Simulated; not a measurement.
**Response of TiSb to small distortions**

```
Ti Sb
1.0
     4.10330    0.00000    0.00000
    -2.05165    3.55356    0.00000
     0.00000    0.00000    6.28360
Ti Sb
2 2
Direct
  0.00000 0.00000 0.00000
  0.00000 0.00000 0.50000
  0.33333 0.66667 0.25000
  0.66667 0.33333 0.75000
```

Atom numbers follow the list: Ti1, Ti2, Sb3, Sb4.

The cell comes from COD entry 1531830, which wasn't checked; take it as a given geometry.

No spin–orbit coupling, which matters for the heavy atoms here.

Method: DFT, PBE, all-electron PAW with datasets made for the crystal, scalar-relativistic.

The runs use a Γ-centred 12×12×7 k mesh, Fermi–Dirac smearing of 0.03 eV, cutoff 240 eV (chosen by the program for this cell), no spin polarisation.

The unchanged cell is at -2.63 GPa.

In a metal, stresses and small energies carry noise from the k mesh.

x, y and z are the Cartesian axes of the cell as listed; fractional coordinates follow a strain, and an engineering shear is twice the off-diagonal strain component.

Problem. One change gave: energy change +5 meV/atom; stress change (xx, yy, zz, yz, xz, xy) 0.19, 0.19, -1.32, 0.00, 0.00, 0.00 GPa, compression positive. Which change was it?
A. atom 1 (Ti) moved by (0.0566, 0.0566, 0.0000) Å
B. equal xy, yz and zx engineering shear strains of -3 %
C. z strained by +3 % at fixed volume

Solution. C. For equal xy, yz and zx engineering shear strains of -3 %: energy change +14 meV/atom; stress change (xx, yy, zz, yz, xz, xy) 0.34, 0.24, 0.31, 2.57, 2.58, 1.51 GPa, compression positive; change of the force on Sb3 (-0.220, -0.007, -0.030) eV/Å. For atom 1 (Ti) moved by (0.0566, 0.0566, 0.0000) Å: energy change +6 meV/atom; stress change (xx, yy, zz, yz, xz, xy) 0.10, 0.10, 0.18, 0.00, -0.11, 0.03 GPa, compression positive; change of the force on Ti1 (-0.409, -0.409, 0.002) eV/Å.

Problem. What force constant does this one finite step give for Ti1 along its displacement (all its periodic images move with it)?

Solution. k = −ΔF·u/|u|² = 7.23 eV/Å², so the force pulls the atom back.

Cost: 4 timed runs behind this (inputs of 4 atoms) took 36 s to 7 min of wall time each, on one thread of Intel Xeon at 2.7 GHz (where recorded). Launch command of the longest: `dft run input.yaml --threads 1 --pin off --max-ram 4096MiB --backend cpu --events-out ev --progress --plain --runs-dir out`. Some hosts were shared, so the times are rough. The program was a development build.
